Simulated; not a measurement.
input.yaml

```yaml
crystal:
  lattice:
    - [0.0, 2.663505375, 2.663505375]
    - [2.663505375, 0.0, 2.663505375]
    - [2.663505375, 2.663505375, 0.0]
  atoms:
    - { symbol: H, position: [0.0, 0.0, 0.0] }
    - { symbol: Cl, position: [0.5, 0.5, 0.5] }
basis:
  ecutwfc: 420
kpoints:
  mp_grid: { grid: [14, 14, 14] }
hamiltonian:
  xc: pbe
scf:
  occupations: { method: gaussian, width: 0.1 }
output:
  forces: true
  stress: true
  eigenvalues: true
```

It can be run as
```bash
dft run input.yaml --threads 1 --pin off --backend cpu --events-out ev --progress --plain --runs-dir out  # memory cap (--max-ram) not shown
```

Method: DFT PBE, scalar-relativistic, plane waves, PAW.

Part of what the program printed, abridged:

```
Pseudopotentials: kind: paw
Pseudopotential: H, paw, valence charge 1, recommended cutoff 420 eV (normal)
Pseudopotential: Cl, paw, valence charge 7, recommended cutoff 420 eV (normal)
Functional definition: PBE
Crystal: 2 atoms, lattice volume = 37.791 Å³
Basis set: ecut = 420 eV, 725 PW (Γ), exchange–correlation on 54×54×54 points (8 copies of the dense FFT grid, shifted against one another)
Bands: 8, of which v1, the nominal top of the filled ones, is band 4 counted from 1 (3 counted from 0)
Symmetry: 48 space group operations
Space group: Fm-3m (ITA 225), of the structure as read, at distance tolerance 3.4e-5 Å
k-points: 104 of 2744
Initial density: superposition of atomic densities (neutral atoms: chi_scale 0, normalization atom), corrected by the library's trained network
Initial wavefunctions: pseudopotential atomic-orbital guess
Functional: x = pbe(κ = 0.804, μ = 0.21951497), c = pbe(β = 0.06672455)
SCF iter   1: F=—  HF=-1093.209377 eV  |F-HF|=—  |Δ(HF+E_count)|=         —  Δρ=5.27e-3  dr2=1.75e-2  ethr=1.77e-3  ⟨swp⟩=6.9  Hψ=6470  notcnv=0
SCF iter   2: F=—  HF=-1093.209943 eV  |F-HF|=—  |Δ(HF+E_count)|=   5.66e-4  Δρ=1.50e-3  dr2=8.60e-4  ethr=2.19e-4  ⟨swp⟩=1.0  Hψ=1664  notcnv=0
SCF iter   3: F=—  HF=-1093.210536 eV  |F-HF|=—  |Δ(HF+E_count)|=   5.93e-4  Δρ=7.22e-4  dr2=2.10e-4  ethr=1.08e-5  ⟨swp⟩=1.0  Hψ=832  notcnv=0
SCF iter   4: F=—  HF=-1093.210617 eV  |F-HF|=—  |Δ(HF+E_count)|=   8.09e-5  Δρ=1.91e-4  dr2=1.18e-5  ethr=2.62e-6  ⟨swp⟩=1.0  Hψ=832  notcnv=0
SCF iter   5: F=—  HF=-1093.210626 eV  |F-HF|=—  |Δ(HF+E_count)|=   9.26e-6  Δρ=3.61e-5  dr2=8.68e-7  ethr=1.48e-7  ⟨swp⟩=2.8  Hψ=1173  notcnv=0
SCF iter   6: F=-1093.210626 eV  HF=-1093.210626 eV  |F-HF|=6.29e-8  |Δ(HF+E_count)|=   2.66e-8  Δρ=1.12e-5  dr2=8.52e-8  ethr=1.25e-9  ⟨swp⟩=5.0  Hψ=4168  notcnv=0
SCF 1 converged in 6 iterations: F = -1093.210626 eV  dr2 = 8.52e-8
SCF converged after 6 iterations
Free energy (F): -1093.210626 eV
Harris-Foulkes:  -1093.210626 eV  (|F-HF|=6.29e-8)
Internal energy: -1093.208972 eV  (E = F + TS)
E sigma→0 (E₀):  -1093.209799 eV
Entropy (-TS):   -0.001654 eV (-0.827 meV/atom)
Fermi energy:    -0.826712 eV
--- Per-component energies (eV) ---
  E_band       = -40.113189
  E_kinetic    = 165.358202
  E_local      = -263.031294  (includes V_loc(G=0)·N_el)
  E_nonlocal   = 29.331977
  E_hartree    = 76.350596
  E_xc         = -111.650042
  E_vxc        = -127.763701  (∫ρ·V_xc dr)
  E_paw        = -659.110169  (= ΣΔE_a)
  E_vpaw       = 3.286975  (= ΣTr[D̂ρ^β])
  E_aug_tail   = -0.000475  (compensation charges beyond the density's cutoff)
  E_ewald      = -330.457768
  E_smearing   = -0.001654  (= −TS)
--- Forces (eV/Å), atoms counted from 1 ---
  atom   1  H      0.00000000     0.00000000     0.00000000
  atom   2  Cl     0.00000000     0.00000000     0.00000000
--- Stress (GPa, compression-positive) ---
       -9.177098       0.000000       0.000000
        0.000000      -9.177098       0.000000
        0.000000       0.000000      -9.177098
  P = ⅓ Tr σ = -9.1771 GPa (-91.771 kbar)
--- Band table (eV; the first three rows and the last of 104) ---
  k-point 0: bands = ["-14.1662", "-0.9927", "-0.9006", "-0.9006", "-0.9006", "11.2557", "11.7288", "11.7288"]
  k-point 1: bands = ["-14.1447", "-1.6007", "-0.9114", "-0.9114", "-0.3251", "11.0125", "11.5961", "11.7827"]
  k-point 2: bands = ["-14.0835", "-2.2512", "-0.9411", "-0.9411", "0.2336", "10.2047", "11.6740", "11.8170"]
  k-point 103: bands = ["-13.5566", "-2.7282", "-2.4379", "-2.1662", "0.4859", "9.8593", "10.5800", "11.1268"]
```

The calculation finished and met its thresholds.

Timing: the PBE single point behind this (2 atoms in its input) took 2 s of wall time on one thread (processor not recorded). The program was a development build.
